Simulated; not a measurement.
Point defect: Te on a S site in BeS

Method: DFT PBE, scalar-relativistic, plane waves, PAW. Settings: 420 eV cutoff, 2×2×2 k-mesh, shifted by half a step, Gaussian smearing of 0.01 eV, collinear spin in charge +1, -1 alone.

Host crystal, relaxed:

```cif
data_structure
_symmetry_space_group_name_H-M 'P 1'
_symmetry_Int_Tables_number 1
_cell_length_a 3.4479
_cell_length_b 3.4479
_cell_length_c 3.4479
_cell_angle_alpha 60.000
_cell_angle_beta 60.000
_cell_angle_gamma 60.000
_cell_volume 28.98
loop_
_atom_site_label
_atom_site_type_symbol
_atom_site_fract_x
_atom_site_fract_y
_atom_site_fract_z
_atom_site_occupancy
Be1 Be 0.00000 0.00000 0.00000 1
S1 S 0.75000 0.75000 0.75000 1
```

Supercell of 32 atoms, rows in host cell vectors: 1 1 1; 1 1 -3; -3 1 1. Atoms relax at the host's cell, keeping the symmetry that the supercell leaves at the site. The cell is small, so energies carry finite-size errors of tenths of an eV. The host's Kohn–Sham gap is 3.15 eV.

Spin-orbit coupling is left out, which matters for the bands and energies of heavy elements.

Defect: Te on a S site at (0.750, 0.750, 0.750) of the host cell, charge 0.

Task: Give the relaxed supercell.

Result:
```xyz
32
Lattice="4.8761 4.8761 4.8761 -4.8761 -4.8761 4.8761 4.8761 -4.8761 -4.8761" Properties=species:S:1:pos:R:3 pbc="T T T"
Be    2.5622    2.3139    4.7519
Be    0.0031   -0.0180    0.0180
Be    4.7519   -2.5622    2.5622
Be    2.5622   -4.7519   -2.3139
Be    4.8941   -2.4200   -2.4412
Be   -2.4561   -2.4200    4.8793
Be    0.0180   -0.0031    4.8941
Be    4.8941    2.4412    2.4200
Be    2.4200   -2.4349    4.8941
Be    0.0180   -4.8941    0.0031
Be    2.4349   -2.4200    0.0180
Be    4.7519    0.1242   -0.1242
Be    2.4200   -4.8941    2.4349
Be   -2.4561   -4.8793    2.4200
Be    0.0031   -2.4200    2.4200
Be    2.4349   -0.0180    2.4200
Te    6.0951   -1.2190    1.2190
S     3.6907   -3.6235   -3.6507
S     3.6235   -1.2255    3.6907
S     1.2255   -3.6235   -1.1854
S     3.6235   -1.2126   -1.2526
S     1.2190   -6.0951    1.2190
S     3.6235   -3.6907    1.2255
S     3.6907    3.6507    3.6235
S     1.2190   -1.2190    6.0951
S    -1.1854   -3.6907    1.2126
S     1.2190   -1.2190    1.2190
S     3.6235    1.2526    1.2126
S     1.2126   -3.6235    3.6235
S    -3.6635   -3.6907    3.6907
S    -1.1854   -1.2126    3.6907
S     1.2255    1.1854    3.6235
```
Around the defect: 4 Be at 2.33 Å. The run ended with a moment of 0.00 μB (no spin polarisation).

Wall time of the runs with 32 atoms in the input, where recorded: PBE single point, 4.5 s on 4 threads of Arm Neoverse V1; PBE relaxation (3 runs), 20 to 36 s each on 4 threads (processor not recorded). Launch command: `dft run input.yaml --threads 4 --pin off --max-ram 6144MiB --backend cpu --events-out ev --progress --plain --runs-dir out`. Each time covers all that its run computed. Some machines were shared, so the times are rough. The program was a development build.
